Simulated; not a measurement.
Method: DFT PBE, scalar-relativistic, plane waves, PAW. All cells share a 420 eV cutoff and Γ-centred k meshes spaced at most about 0.3 Å⁻¹ (about 0.25 or finer for metals, 2π included). No spin polarisation.

These are static total energies at zero pressure.

**Question.** Order these relaxed structures of B5W2 by energy, lowest first, with the energy over the lowest of them.
1.

```cif
data_structure
_symmetry_space_group_name_H-M 'P4mm'
_symmetry_Int_Tables_number 99
_cell_length_a 3.9656
_cell_length_b 3.9656
_cell_length_c 4.3937
_cell_angle_alpha 90.000
_cell_angle_beta 90.000
_cell_angle_gamma 90.000
_cell_volume 69.09
loop_
_atom_site_label
_atom_site_type_symbol
_atom_site_symmetry_multiplicity
_atom_site_Wyckoff_symbol
_atom_site_fract_x
_atom_site_fract_y
_atom_site_fract_z
_atom_site_occupancy
B1 B 2 c 0.50000 0.00000 0.51114 1
B2 B 1 a 0.00000 0.00000 0.30399 1
B3 B 1 b 0.50000 0.50000 0.29311 1
B4 B 1 a 0.00000 0.00000 0.69424 1
W1 W 2 c 0.50000 0.00000 0.02202 1
```

2.

```cif
data_structure
_symmetry_space_group_name_H-M 'R-3m:H'
_symmetry_Int_Tables_number 166
_cell_length_a 3.0959
_cell_length_b 3.0959
_cell_length_c 21.3938
_cell_angle_alpha 90.000
_cell_angle_beta 90.000
_cell_angle_gamma 120.000
_cell_volume 177.57
loop_
_atom_site_label
_atom_site_type_symbol
_atom_site_symmetry_multiplicity
_atom_site_Wyckoff_symbol
_atom_site_fract_x
_atom_site_fract_y
_atom_site_fract_z
_atom_site_occupancy
B1 B 6 c 0.33333 0.66667 0.85192 1
B2 B 6 c 0.33333 0.66667 0.99770 1
B3 B 3 b 0.66667 0.33333 0.83333 1
W1 W 6 c 0.33333 0.66667 0.74333 1
```

**Answer.** 2 (0 meV/atom), 1 (440 meV/atom). Forms: cell 2 R-3m; cell 1 P4mm. Counting B atoms around W (those within 1.25 times the shortest such distance or 1.15 times the sum of covalent radii): cell 2 has W 13; cell 1 has W 8. Cell 2 holds B–B nets (shortest 1.79 Å); cell 1 holds B–B pairs (shortest 1.71 Å). Origin: cell 1, invented; cell 2, reached from a cell as deposited in COD. Even the lowest of the cells shown lies +0.25 eV/atom against the elements.

Spin–orbit coupling, which can matter for W, is left out. Cells relaxed within their symmetry can be saddle points. Some candidate types were left out of the draw beforehand, so a known form may be missing.
